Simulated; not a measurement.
# ZrTiN2 (P4/mmm): a series of runs, part 2 of 2

Earlier steps stand in the parts before.

## Step 3: Single point, r2SCAN, 10.46 Å³/atom (volume scaled by 0.94)

input.yaml

```yaml
crystal:
  lattice:
    - [3.0942607638, 0.0, 0.0]
    - [0.0, 3.0942607638, 0.0]
    - [0.0, 0.0, 4.3686239244]
  atoms:
    - { symbol: Zr, position: [0.0, 0.0, 0.0] }
    - { symbol: Ti, position: [0.5, 0.5, 0.5] }
    - { symbol: "N", position: [0.5, 0.5, 0.0] }
    - { symbol: "N", position: [0.0, 0.0, 0.5] }
hamiltonian:
  xc: r2scan
  pseudopotentials: { kind: paw }
kpoints:
  mp_grid: { grid: [8, 8, 6] }
scf:
  occupations: { method: fermi_dirac, width: 0.05 }
output:
  forces: true
  stress: true
  eigenvalues: true
  write_density: true
  write_potential: true
  elf: true
  volumetric_format: npy
```

Potentials or basis: built-in PAW.

On the command line:

```console
> dft run input.yaml --threads 2 --pin off --max-ram 5632MiB --backend cpu --events-out ev --progress --plain --runs-dir out
```

The log of the run:

```text
Warning: RAYON_NUM_THREADS=2 ignored (pool sized by the plan → 2); use --threads N
Engine: dft, aarch64-unknown-linux-gnu
Pseudopotentials: kind: paw
Pseudopotential: Zr, paw, valence charge 12, recommended cutoff 500 eV (meta_gga), Zr.paw
Pseudopotential: Ti, paw, valence charge 12, recommended cutoff 500 eV (meta_gga), Ti.paw
Pseudopotential: N, paw, valence charge 5, recommended cutoff 500 eV (meta_gga), N.paw
Functional definition: r2SCAN
  parameter k0 = 0.174
  parameter k1 = 0.065
  parameter a1 = 4.9479
  exchange = r2scan_x(k0 = k0, k1 = k1, a1 = a1)
  correlation = r2scan_c
Crystal: 4 atoms, lattice volume = 41.827 Å³
Basis set: ecut = 500 eV, 1055 PW (Γ), exchange–correlation on 96×96×128 points (64 copies of the dense FFT grid, shifted against one another)
Bands: 21, of which v1, the nominal top of the filled ones, is band 17 counted from 1 (16 counted from 0)
Symmetry: 16 space group operations
Space group: P4/mmm (ITA 123), of the structure as read, at distance tolerance 3.5e-5 Å
k-points: 60 of 384
Non-local potential: Zr, projectors of the file, l = 0: 3, l = 1: 2, l = 2: 2, l = 3: 2
Non-local potential: Ti, projectors of the file, l = 0: 3, l = 1: 2, l = 2: 3, l = 3: 1
Non-local potential: N, projectors of the file, l = 0: 2, l = 1: 2, l = 2: 1
PAW form: soft (Blöchl's): semilocal exchange-correlation on the pseudo side does not see the compensation charge
PAW frozen core: Zr, regenerated for the run's functional (the file was generated under x = pbe(κ = 0.804, μ = 0.2195149727645171), c = pbe(β = 0.06672455060314922))
PAW frozen core: Ti, regenerated for the run's functional (the file was generated under x = pbe(κ = 0.804, μ = 0.2195149727645171), c = pbe(β = 0.06672455060314922))
PAW frozen core: N, regenerated for the run's functional (the file was generated under x = pbe(κ = 0.804, μ = 0.2195149727645171), c = pbe(β = 0.06672455060314922))
PAW one-centre angular grid: Zr, 590 points (default); XC on 160 Gauss nodes
PAW one-centre angular grid: Ti, 590 points (default); XC on 160 Gauss nodes
PAW one-centre angular grid: N, 302 points (default); XC on 160 Gauss nodes
Initial density: superposition of atomic densities (neutral atoms: chi_scale 0, normalization atom), corrected by the library's trained network
Initial wavefunctions: pseudopotential atomic-orbital guess
Functional: x = r2scan, c = r2scan; τ floored in thin density (d = 2e-4 eV/Å³)
SCF iter   1: F=—  HF=-7476.241675 eV  |F-HF|=—  |Δ(HF+E_count)|=         —  Δρ=1.80e-2  dr2=1.71e-1  dr2_τ=2.93e-1  ethr=1.77e-3  ⟨swp⟩=5.1  Hψ=5644  notcnv=0
preconditioner: auto → Kerker (q_TF=auto, 2.636 Å⁻¹)  [metal: Δε(μ)=0.023 eV  Ē_g=9.388 eV  σ=0.050 eV  W_gap=0.11  n_scr=14 (ndim 8)  ℏωp=24.4 eV  f_vac=0.000  D(μ)=2.37/eV (n_scr^D=20)]
SCF iter   2: F=—  HF=-7476.401335 eV  |F-HF|=—  |Δ(HF+E_count)|=   1.60e-1  Δρ=7.60e-3  dr2=1.86e-2  dr2_τ=4.16e-3  ethr=5.02e-4  ⟨swp⟩=2.2  Hψ=2576  notcnv=0  defer=2
SCF iter   3: F=—  HF=-7476.401696 eV  |F-HF|=—  |Δ(HF+E_count)|=   3.61e-4  Δρ=4.42e-3  dr2=4.98e-3  dr2_τ=4.12e-4  ethr=5.46e-5  ⟨swp⟩=2.1  Hψ=1702  notcnv=0  defer=2
SCF iter   4: F=—  HF=-7476.402649 eV  |F-HF|=—  |Δ(HF+E_count)|=   9.53e-4  Δρ=8.03e-4  dr2=2.00e-4  dr2_τ=5.11e-5  ethr=1.47e-5  ⟨swp⟩=2.5  Hψ=2098  notcnv=0  defer=2
SCF iter   5: F=—  HF=-7476.402743 eV  |F-HF|=—  |Δ(HF+E_count)|=   9.37e-5  Δρ=2.79e-4  dr2=2.59e-5  dr2_τ=5.55e-6  ethr=5.89e-7  ⟨swp⟩=2.0  Hψ=1789  notcnv=0  defer=2
SCF iter   6: F=—  HF=-7476.402765 eV  |F-HF|=—  |Δ(HF+E_count)|=   2.24e-5  Δρ=9.37e-5  dr2=2.88e-6  dr2_τ=2.27e-7  ethr=7.62e-8  ⟨swp⟩=2.0  Hψ=1779  notcnv=0  defer=2
SCF iter   7: F=—  HF=-7476.402771 eV  |F-HF|=—  |Δ(HF+E_count)|=   5.39e-6  Δρ=2.47e-5  dr2=1.99e-7  dr2_τ=2.47e-8  ethr=8.48e-9  ⟨swp⟩=2.0  Hψ=2124  notcnv=0  defer=2
SCF iter   8: F=-7476.402771 eV  HF=-7476.402771 eV  |F-HF|=3.74e-9  |Δ(HF+E_count)|=   2.17e-7  Δρ=5.98e-6  dr2=1.49e-8  dr2_τ=1.40e-9  ethr=2.94e-10  ⟨swp⟩=9.9  Hψ=8608  notcnv=0
SCF 1 converged in 8 iterations: F = -7476.402771 eV  dr2 = 1.49e-8
SCF converged after 8 iterations
Free energy (F): -7476.402771 eV
Harris-Foulkes:  -7476.402771 eV  (|F-HF|=3.74e-9)
Internal energy: -7476.382733 eV  (E = F + TS)
E sigma→0 (E₀):  -7476.392752 eV
Entropy (-TS):   -0.020038 eV (-5.010 meV/atom)
Fermi energy:    18.143973 eV
--- Per-component energies (eV) ---
  E_band       = -123.976437
  E_kinetic    = 881.497986
  E_local      = -1390.286210  (includes V_loc(G=0)·N_el)
  E_nonlocal   = 173.293353
  E_hartree    = 500.404098
  E_xc         = -374.696864
  E_vxc        = -522.053216  (∫ρ·V_xc dr)
  E_paw        = -4284.424211  (= ΣΔE_a)
  E_vpaw       = -298.509683  (= ΣTr[D̂ρ^β])
  E_aug_tail   = 0.000148  (compensation charges beyond the density's cutoff)
  E_vtau       = 31.272082  (kinetic-family band-sum trace: ∫τ·v_τ [+ j·A + Jᵃ·Aᵃ] dr)
  E_ewald      = -2981.693706
  E_core_change = -0.477328  (= ΣΔE_core)
  E_smearing   = -0.020038  (= −TS)
  E_closure    = 0.000000  (closes the sum)
  Σ components = -7476.402771   (vs F -7476.402771, Δ=0.00e0)
--- Forces (eV/Å), atoms counted from 1 ---
  atom   1  Zr    -0.00000000    -0.00000000     0.00000000
  atom   2  Ti     0.00000000     0.00000000     0.00000000
  atom   3  N      0.00000000    -0.00000000     0.00000000
  atom   4  N      0.00000000     0.00000000     0.00000000
  max |Σ_I F_I| component: 2.33e-29 eV/Å
--- Stress (GPa, compression-positive) ---
       12.805209       0.000000       0.000000
        0.000000      12.805209       0.000000
        0.000000       0.000000      13.538395
  P = ⅓ Tr σ = 13.0496 GPa (130.496 kbar)
--- Band table (eV; the first three rows and the last of 60) ---
  k-point 0: bands = ["-42.1849", "-32.7913", "-17.4463", "-17.3143", "-17.3143", "-10.3637", "-9.9460", "-9.9460", "0.2871", "1.0859", "12.6977", "14.6511", "14.6511", "14.7607", "15.4228", "15.4228", "15.5023", "17.6296", "17.6296", "17.6805", "18.9697"]
  k-point 1: bands = ["-42.1848", "-32.7915", "-17.4460", "-17.3137", "-17.3137", "-10.4087", "-9.9465", "-9.9465", "0.4764", "1.2077", "12.3343", "14.2968", "14.5866", "14.5866", "14.9051", "15.1200", "15.1200", "17.4189", "18.1625", "18.1625", "19.0104"]
  k-point 2: bands = ["-42.1845", "-32.7917", "-17.4456", "-17.3127", "-17.3127", "-10.4967", "-9.9477", "-9.9477", "0.8411", "1.5093", "11.6957", "12.5784", "14.4504", "14.4504", "14.7213", "14.7213", "15.3154", "16.7881", "19.0981", "19.1136", "19.1136"]
  k-point 59: bands = ["-42.1408", "-32.6136", "-17.5097", "-17.5097", "-17.4033", "-10.6855", "-10.6855", "-10.3258", "1.1421", "2.3395", "12.0307", "12.0307", "12.2507", "12.2734", "13.5191", "13.5191", "18.7179", "18.7179", "20.0094", "20.0094", "20.2701"]
```

rho_z.tsv:

```text
# z_ang	rho[e/angstrom^3]
# format = dft-planar-average/11
# lattice	3.094260764	0.000000000	0.000000000
# lattice	0.000000000	3.094260764	0.000000000
# lattice	0.000000000	0.000000000	4.368623924
# sites	4
# site	40	0.000000000	0.000000000	0.000000000
# site	22	1.547130382	1.547130382	2.184311962
# site	7	1.547130382	1.547130382	0.000000000
# site	7	0.000000000	0.000000000	2.184311962
0.000000	1.416525e0
0.136519	1.376279e0
0.273039	1.245393e0
0.409558	1.024340e0
0.546078	7.615582e-1
0.682597	5.264420e-1
[... 24 lines left out ...]
4.095585	1.245393e0
4.232104	1.376279e0
```

It took 5.6 s on 2 threads of Arm Neoverse V1, shared host; peak memory 0.45 GiB.

What came out:

```yaml
Free_energy: -7476.4028 eV
Pressure: 13.0 GPa
Band_gap_on_the_k_mesh: none (metal or under the smearing width)
```

Caveat: the PAW data sets come from PBE, with cores solved anew for the run's functional, which leaves a small shift of forces and pressure.

## Step 4: Single point, r2SCAN, 10.68 Å³/atom (volume scaled by 0.96)

input.yaml, as its differences from that of step 3:

```diff
@@ -2,5 +2,5 @@
   lattice:
-    - [3.0942607638, 0.0, 0.0]
-    - [0.0, 3.0942607638, 0.0]
-    - [0.0, 0.0, 4.3686239244]
+    - [3.1160520505, 0.0, 0.0]
+    - [0.0, 3.1160520505, 0.0]
+    - [0.0, 0.0, 4.3993898952]
   atoms:
@@ -21,5 +21 @@
   eigenvalues: true
-  write_density: true
-  write_potential: true
-  elf: true
-  volumetric_format: npy
```

On the command line:

```console
> dft run input.yaml --threads 2 --pin off --max-ram 5632MiB --backend cpu --events-out ev --progress --plain --runs-dir out
```

It took 4.9 s on 2 threads of Arm Neoverse V1, shared host; peak memory 0.45 GiB.

Results (log left out):

| Property | Result |
| --- | --- |
| Free energy | -7476.4568 eV |
| Pressure | 6.5 GPa |
| Band gap on the k mesh | none (metal or under the smearing width) |

Caveat: the PAW data sets come from PBE, with cores solved anew for the run's functional, which leaves a small shift of forces and pressure.

## Step 5: Single point, r2SCAN, 10.90 Å³/atom (volume scaled by 0.98)

input.yaml, as its differences from that of step 4:

```diff
@@ -2,5 +2,5 @@
   lattice:
-    - [3.1160520505, 0.0, 0.0]
-    - [0.0, 3.1160520505, 0.0]
-    - [0.0, 0.0, 4.3993898952]
+    - [3.1375427438, 0.0, 0.0]
+    - [0.0, 3.1375427438, 0.0]
+    - [0.0, 0.0, 4.429731474]
   atoms:
```

On the command line:

```console
> dft run input.yaml --threads 2 --pin off --max-ram 5632MiB --backend cpu --events-out ev --progress --plain --runs-dir out
```

Wall time 5 s (2 threads of Arm Neoverse V1, shared host); peak memory 0.45 GiB.

Results (log left out):

- Free energy: -7476.4764 eV
- Pressure: 0.6 GPa
- Band gap on the k mesh: none (metal or under the smearing width)

Caveat: the PAW data sets come from PBE, with cores solved anew for the run's functional, which leaves a small shift of forces and pressure.

## Step 6: Single point, r2SCAN, 11.12 Å³/atom

input.yaml, as its differences from that of step 5:

```diff
@@ -2,5 +2,5 @@
   lattice:
-    - [3.1375427438, 0.0, 0.0]
-    - [0.0, 3.1375427438, 0.0]
-    - [0.0, 0.0, 4.429731474]
+    - [3.158743, 0.0, 0.0]
+    - [0.0, 3.158743, 0.0]
+    - [0.0, 0.0, 4.459663]
   atoms:
@@ -21 +21,5 @@
   eigenvalues: true
+  write_density: true
+  write_potential: true
+  elf: true
+  volumetric_format: npy
```

Potentials or basis: built-in PAW.

On the command line:

```console
> dft run input.yaml --threads 2 --pin off --max-ram 5632MiB --backend cpu --events-out ev --progress --plain --runs-dir out
```

It took 6.1 s on 2 threads of Arm Neoverse V1, shared host; peak memory 0.46 GiB.

Results (log left out):

```
Free energy            : -7476.4649 eV
Pressure               : -4.6 GPa
Band gap on the k mesh : none (metal or under the smearing width)
```

Caveat: the PAW data sets come from PBE, with cores solved anew for the run's functional, which leaves a small shift of forces and pressure.

## Step 7: Single point, r2SCAN, 11.35 Å³/atom (volume scaled by 1.02)

input.yaml, as its differences from that of step 6:

```diff
@@ -2,5 +2,5 @@
   lattice:
-    - [3.158743, 0.0, 0.0]
-    - [0.0, 3.158743, 0.0]
-    - [0.0, 0.0, 4.459663]
+    - [3.1796624375, 0.0, 0.0]
+    - [0.0, 3.1796624375, 0.0]
+    - [0.0, 0.0, 4.4891980528]
   atoms:
@@ -21,5 +21 @@
   eigenvalues: true
-  write_density: true
-  write_potential: true
-  elf: true
-  volumetric_format: npy
```

On the command line:

```console
> dft run input.yaml --threads 2 --pin off --max-ram 5632MiB --backend cpu --events-out ev --progress --plain --runs-dir out
```

Wall time 5 s (2 threads of Arm Neoverse V1, shared host); peak memory 0.46 GiB.

It converged, with:

```
Free energy            : -7476.4257 eV
Pressure               : -9.4 GPa
Band gap on the k mesh : none (metal or under the smearing width)
```

Caveat: the PAW data sets come from PBE, with cores solved anew for the run's functional, which leaves a small shift of forces and pressure.

## Step 8: Single point, r2SCAN, 11.57 Å³/atom (volume scaled by 1.04)

input.yaml, as its differences from that of step 7:

```diff
@@ -2,5 +2,5 @@
   lattice:
-    - [3.1796624375, 0.0, 0.0]
-    - [0.0, 3.1796624375, 0.0]
-    - [0.0, 0.0, 4.4891980528]
+    - [3.2003101747, 0.0, 0.0]
+    - [0.0, 3.2003101747, 0.0]
+    - [0.0, 0.0, 4.5183495063]
   atoms:
@@ -21 +21,5 @@
   eigenvalues: true
+  write_density: true
+  write_potential: true
+  elf: true
+  volumetric_format: npy
```

On the command line:

```console
> dft run input.yaml --threads 2 --pin off --max-ram 5632MiB --backend cpu --events-out ev --progress --plain --runs-dir out
```

Wall time 6.2 s (2 threads of Arm Neoverse V1, shared host); peak memory 0.46 GiB.

It converged, with:

```yaml
Free_energy: -7476.3614 eV
Pressure: -13.7 GPa
Band_gap_on_the_k_mesh: none (metal or under the smearing width)
```

Caveat: the PAW data sets come from PBE, with cores solved anew for the run's functional, which leaves a small shift of forces and pressure.

## Step 9: Single point, r2SCAN, 11.79 Å³/atom (volume scaled by 1.06)

input.yaml, as its differences from that of step 8:

```diff
@@ -2,5 +2,5 @@
   lattice:
-    - [3.2003101747, 0.0, 0.0]
-    - [0.0, 3.2003101747, 0.0]
-    - [0.0, 0.0, 4.5183495063]
+    - [3.2206948655, 0.0, 0.0]
+    - [0.0, 3.2206948655, 0.0]
+    - [0.0, 0.0, 4.5471295785]
   atoms:
@@ -21,5 +21 @@
   eigenvalues: true
-  write_density: true
-  write_potential: true
-  elf: true
-  volumetric_format: npy
```

Potentials or basis: built-in PAW.

On the command line:

```console
> dft run input.yaml --threads 2 --pin off --max-ram 5632MiB --backend cpu --events-out ev --progress --plain --runs-dir out
```

Wall time 5.1 s (2 threads of Arm Neoverse V1, shared host); peak memory 0.46 GiB.

Results (log left out):

| Property | Result |
| --- | --- |
| Free energy | -7476.2746 eV |
| Pressure | -17.5 GPa |
| Band gap on the k mesh | none (metal or under the smearing width) |

Caveat: the PAW data sets come from PBE, with cores solved anew for the run's functional, which leaves a small shift of forces and pressure.

## Step 10: Equation of state, r2SCAN

Potentials or basis: built-in PAW.

This step only gathers the single runs of the series.

What came out:

* Equilibrium volume: 10.93 Å³/atom
* Bulk modulus at fixed shape and positions: 270 GPa
* Pressure derivative of the bulk modulus: 4.2

Energy against volume, from the lowest point:
| volume (Å³/atom) | energy (meV/atom) |
| --- | --- |
| 10.457 | 18.40 |
| 10.679 | 4.89 |
| 10.902 | 0.00 |
| 11.124 | 2.85 |
| 11.347 | 12.66 |
| 11.569 | 28.73 |
| 11.792 | 50.44 |

Caveat: the cell was scaled at fixed shape and fractional positions, which overstates the stiffness of a crystal with free parameters, most of all of layers and chains; the PAW data sets were made with another functional, which shifts forces and pressure a little.
